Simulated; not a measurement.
**MnN: a hydrostatic pressure series**

An exercise on one series of results from a longer session: the logs are not shown, and one member is left open.

Program: an electronic-structure code. Level of theory: DFT PBEsol, scalar-relativistic, plane waves, PAW. These are calculated values, not measurements.

1 further run of the same task is left out (set aside as unsound or not needed).

### The structure to begin with

It takes space group F-43m (No. 216, cubic). Conventional cell: a = 4.202 Å, b = 4.202 Å, c = 4.202 Å, α = 90.00°, β = 90.00°, γ = 90.00°. Around Mn (site symmetry -43m) lie 4 N at 1.82 Å. Around N (site symmetry -43m) lie 4 Mn at 1.82 Å.

Structure file:

```xyz
2
Lattice="0.0000 2.1012 2.1012 2.1012 0.0000 2.1012 2.1012 2.1012 0.0000" Properties=species:S:1:pos:R:3 pbc="T T T"
Mn    0.0000    0.0000    0.0000
N     1.0506    1.0506    1.0506
```

It goes back to an entry of the Materials Project, which need not be the stable form.

This cell was relaxed beforehand with the same method: volume 9.28 Å³/atom, gap on the mesh none (metal).

The first run:

File input.yaml:

```yaml
crystal:
  lattice:
    - [0.0, 2.1080415286, 2.1080415286]
    - [2.1080415286, 0.0, 2.1080415286]
    - [2.1080415286, 2.1080415286, 0.0]
  atoms:
    - { symbol: Mn, position: [0.0, 0.0, 0.0] }
    - { symbol: "N", position: [0.25, 0.25, 0.25] }
basis:
  ecutwfc: 420
kpoints:
  mp_grid: { grid: [18, 18, 18] }
hamiltonian:
  xc: pbesol
scf:
  occupations: { method: gaussian, width: 0.1 }
output:
  forces: true
  stress: true
  eigenvalues: true
relax:
  adjacent_minimum: "off"
  f_tol: 0.008
  max_steps: 50
  cell: { stress_tol: 0.08, p_target: -1.0 }
```

Steps of the session up to this table: Target pressure -1 GPa; Target pressure 1 GPa; 4 GPa; Relaxing at 12 GPa; Relaxing at 25 GPa; 50 GPa; Target pressure 90 GPa.

One of the session's tables, all rows but one given; the rest of the session is left out.

Lengths are those of the vectors of the cell that was run:

```
P (GPa)  V (Å³/atom)  a (Å)  b (Å)  c (Å)  ΔH (eV/atom)
     -1         9.31  2.975  2.975  2.975        -0.058
      0         9.28  2.972  2.972  2.972         0.000
      1         9.24  2.968  2.968  2.968         0.058
      4         9.15  2.958  2.958  2.958         0.230
     12         8.93  2.934  2.934  2.934         0.682
     25            ?      ?      ?      ?             ?
     50         8.16  2.847  2.847  2.847         2.702
     90         7.60  2.780  2.780  2.780         4.664
```

Q: Estimate the row for P (GPa) = 25 from the others.

Worked estimate for «V (Å³/atom)». A straight line through the neighbours (12, 8.93) and (50, 8.16) gives 8.93 + (8.16 − 8.93) × (25 − 12) / (50 − 12) = 8.67; a parabola fitted to 4 rows on both sides gives 8.64.

As computed: V (Å³/atom): 8.63; a (Å): 2.901; b (Å): 2.901; c (Å): 2.901; ΔH (eV/atom): 1.394. In «V (Å³/atom)» the line misses by +0.04 and the parabola by +0.01.

ΔH is E + PV over the energy at zero pressure; a, b and c are the vectors of the computed cell. 

Limits of these values: Other structures may take over in this range; these runs cannot find them. Spin polarisation is off in the runs that give these values; a magnetic solution could lie lower.

Run times: 8 timed runs behind this (inputs of 2 atoms) took 13 to 47 s of wall time each (median 35 s), on 1 to 2 threads of AMD EPYC 9R14 (Zen 4), where recorded. For example: PBEsol cell relaxation, 13 s on 2 threads. Some hosts were shared with other jobs. The program was a development build.
